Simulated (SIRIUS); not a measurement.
# HgS under changes of volume

One of the cells (25.548 Å³/atom); the others are scaled copies at fixed shape and fractional positions:

```
Hg S
1.0
     0.00000    2.94523    2.94523
     2.94523    0.00000    2.94523
     2.94523    2.94523    0.00000
Hg S
1 1
Direct
  0.00000 0.00000 0.00000
  0.75000 0.75000 0.75000
```

Measurements of this composition are mostly on another form, of space group No. 152.

```yaml
Program: SIRIUS 7.10.0
Functional: PBEsol
Potentials_or_basis: PseudoDojo 0.4.1 PBEsol standard (scalar relativistic)
Cutoff: 915 eV
Density_cutoff: 3659 eV
k_mesh: 8 × 8 × 8
Occupations: fermi-dirac, width 0.05 eV
Spin: no spin polarisation
```

```csv
volume (Å³/atom),energy over the lowest point (meV/atom),pressure (GPa)
23.544,27.21,5.3
24.045,?,?
24.546,4.58,2.1
25.548,0.00,-0.5
26.049,3.27,-1.6
26.550,9.69,-2.5
```

Problem. What does the run at 24.045 Å³/atom give?

Solution. Energy over the lowest point 13.37 meV/atom; pressure 3.6 GPa.

Worked out: A Birch-Murnaghan fit of order 3 (a polynomial in V^(-2/3)) to the other rows has its minimum at 25.33 Å³/atom with B0 = V·E''(V) = 60 GPa and B' = 4.9. It gives 13.36 meV/atom at 24.045 Å³/atom, against the run's 13.37, and -dE/dV = 3.6 GPa, against 3.6.

Energies are extrapolated to zero smearing.

Cost: 6 timed runs behind this (PBEsol single point; inputs of 2 atoms) needed 46 to 50 s of wall time each (median 48 s), on one thread of Arm Neoverse V2. The hosts were shared, so the times are rough.
